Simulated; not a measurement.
Runs of the program on Te2W. Symmetry: Pmn2_1, No. 31, orthorhombic system. The conventional cell has a = 3.496 Å, b = 6.282 Å, c = 14.070 Å, α = 90.00°, β = 90.00°, γ = 90.00°. W (site symmetry m) has 6 Te at 2.71 to 2.82 Å and 2 W at 2.86 Å as nearest neighbours. Around W (site symmetry m) lie 6 Te at 2.71 to 2.82 Å and 2 W at 2.86 Å. Te (site symmetry m) has 3 W at 2.71 to 2.72 Å as nearest neighbours. Te (site symmetry m) is surrounded by 3 W at 2.81 Å. Te (site symmetry m) has 3 W at 2.71 Å as nearest neighbours. Te (site symmetry m) has 3 W at 2.82 Å as nearest neighbours.

```tsv
task	level	U	points for each segment of the path	hubbard projectors	double counting	gap on the mesh (eV)	pressure (GPa)	largest force (eV/Å)
band structure	LDA+U	W d U = 3.5 eV	10	ortho-atomic (the default)	fll (the default)	-	-3.3	0.48
band structure	PBEsol+U	W d U = 3.5 eV	10	ortho-atomic (the default)	fll (the default)	-	-1.3	0.37
band structure	exchange-only PBE	-	10	-	-	none	16.2	(a)
band structure	RPBE	-	10	-	-	none	(b)	0.32
```

Alike in all rows: potentials or basis built-in PAW; no spin polarisation; cell as given; k mesh 8 × 5 × 2; cutoff (eV) 420; smearing fermi-dirac 0.05 eV.

Problem. Fill in the values left out.

Solution. (a) 1.33; (b) 4.5.

Caveats: spin-orbit coupling is left out, which moves the levels of the heavy elements; the PAW data sets come from PBE, with cores solved anew for the run's functional, which leaves a small shift of forces and pressure; U without spin polarisation on a metal has little footing (some runs); the U is typed as a test and isn't derived for this compound (some runs); this functional lacks dispersion, which binds the layers, so the pressure and a relaxed spacing across them are unreliable (some runs); so large a pressure means that the cell lies far from this level's equilibrium, or that cutoff or potentials fall short (some runs); forces of over 1 eV/Å show positions far from the minimum, so gaps and moduli don't describe the material at rest (some runs).

A k mesh can miss the band edges, and the runs leave out spin-orbit coupling on Te, W.

A gap of «none» marks a metal or a gap under the smearing width.

Runs at the PBE level aren't shown here.

Run times: 4 timed runs behind this (inputs of 12 atoms) took 2.4 to 4.7 min of wall time each, on 2 threads of AMD EPYC 7B13 (Zen 3) or AMD EPYC 9B14 (Zen 4). Of these: PBEsol+U band structure, 2.7 min; RPBE band structure, 3.1 min; LDA+U band structure, 4.7 min. Launch command: `dft run input.yaml --threads 2 --pin off --max-ram 5120MiB --backend cpu --events-out ev --progress --plain --runs-dir out`. This isn't a like-for-like benchmark. The hosts were shared, and the program was a development build.
